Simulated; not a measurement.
BPd$_{2}$ under pressure

Level of theory: DFT PBEsol, scalar-relativistic, plane waves, PAW. Settings: 420 eV cutoff, 8×8×12 k-mesh, Gaussian smearing of 0.10 eV, no spin polarisation.

Starting point, cell and atoms relaxed:

```xyz
6
Lattice="4.7010 0.0000 0.0000 0.0000 5.0815 0.0000 0.0000 0.0000 3.1168" Properties=species:S:1:pos:R:3 pbc="T T T"
B     0.0000    0.0000    0.0000
B     2.3505    2.5407    1.5584
Pd    1.1880    1.7510    0.0000
Pd    3.5129    3.3304    0.0000
Pd    3.5385    0.7897    1.5584
Pd    1.1624    4.2918    1.5584
```

Cell and atoms are relaxed at each pressure within the symmetry of the start, at zero temperature, so transitions that lower the symmetry aren't seen. The k-mesh given is that at zero pressure and may differ at others.

(1) Give the structure at 8 GPa.

## Answers

(1)
```xyz
6
Lattice="4.6428 0.0000 0.0000 0.0000 5.0368 0.0000 0.0000 0.0000 3.0700" Properties=species:S:1:pos:R:3 pbc="T T T"
B     0.0000    0.0000    0.0000
B     2.3214    2.5184    1.5350
Pd    1.1560    1.7404    0.0000
Pd    3.4869    3.2965    0.0000
Pd    3.4774    0.7780    1.5350
Pd    1.1655    4.2588    1.5350
```
The structure is orthorhombic, space group Pnnm (No. 58). The conventional cell has a = 4.643 Å, b = 5.037 Å, c = 3.070 Å, α = 90.00°, β = 90.00°, γ = 90.00°. B (site symmetry 2/m) has 6 Pd at 2.08 to 2.09 Å as nearest neighbours. Pd (site symmetry m) is surrounded by 3 B at 2.08 to 2.09 Å.

Run times: 7 of the runs behind this (inputs of 6 atoms) took 2 to 2.8 min of wall time each (median 2.1 min), on one thread of Arm Neoverse V2. For example: PBEsol cell relaxation, 2.8 min. Launch command: `dft run input.yaml --threads 1 --pin off --max-ram 2560MiB --backend cpu --events-out ev --progress --plain --runs-dir out`. The hosts were shared, and the program was a development build.
